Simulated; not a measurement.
The system is WS2.

```xyz
3
Lattice="1.5790 0.9116 6.1633 -1.5790 0.9116 6.1633 0.0000 -1.8233 6.1633" Properties=species:S:1:pos:R:3 pbc="T T T"
W     0.0000    0.0000    0.0000
S     0.0000    0.0000   10.7427
S     0.0000    0.0000   13.8730
```

Measurements of this composition are mostly on another form, of space group No. 194.

Base run:

- Program: an electronic-structure code
- Functional: PBEsol
- Potentials or basis: all-electron LAPW, scalar-relativistic
- Cutoff: 265 eV (chosen from the basis error)
- Basis error allowed: 0.002 eV/atom
- k mesh: 10 × 10 × 10
- Occupations: fermi-dirac, width 0.05 eV
- Spin: no spin polarisation
- Hubbard terms: W d U = 4 eV

Its results: band gap on the k mesh 1.12 eV, indirect (least direct gap 2.06 eV); pressure -0.3 GPa; largest force 0.604 eV/Å.

Task: After a change of settings the same cell gave: band gap on the k mesh 1.02 eV, indirect (least direct gap 2.23 eV); pressure -0.6 GPa; largest force 0.599 eV/Å. Which change was it?
A. functional from PBEsol to r2SCAN; hubbard terms from W d U = 4 eV to none
B. hubbard terms from W d U = 4 eV to none
C. hubbard terms from W d U = 4 eV to W d U = 8 eV
D. functional from PBEsol to LDA; hubbard terms from W d U = 4 eV to none

Result: B.

The U term pushes filled and empty states of the shell apart.

Caveats: spin-orbit coupling is left out, which moves the levels of the heavy elements; U is the effective U less J, on atomic orbitals that reach past the spheres (some runs); the density of states is complete only up to the lowest level of the last band computed (some runs).

Run times: 7 timed runs behind this (inputs of 3 atoms) needed 53 to 77 s of wall time each (median 68 s), on 2 threads of Arm Neoverse V1 or Arm Neoverse V2. For example: LDA band structure, 53 s; PBEsol band structure, 54 s; r2SCAN band structure, 58 s. Launch command: `dft run input.yaml --threads 2 --pin off --max-ram 8192MiB --backend cpu --events-out ev --progress --plain --runs-dir out`. Each time covers all that its run computed. The hosts were shared, so the times are rough. The program was a development build.
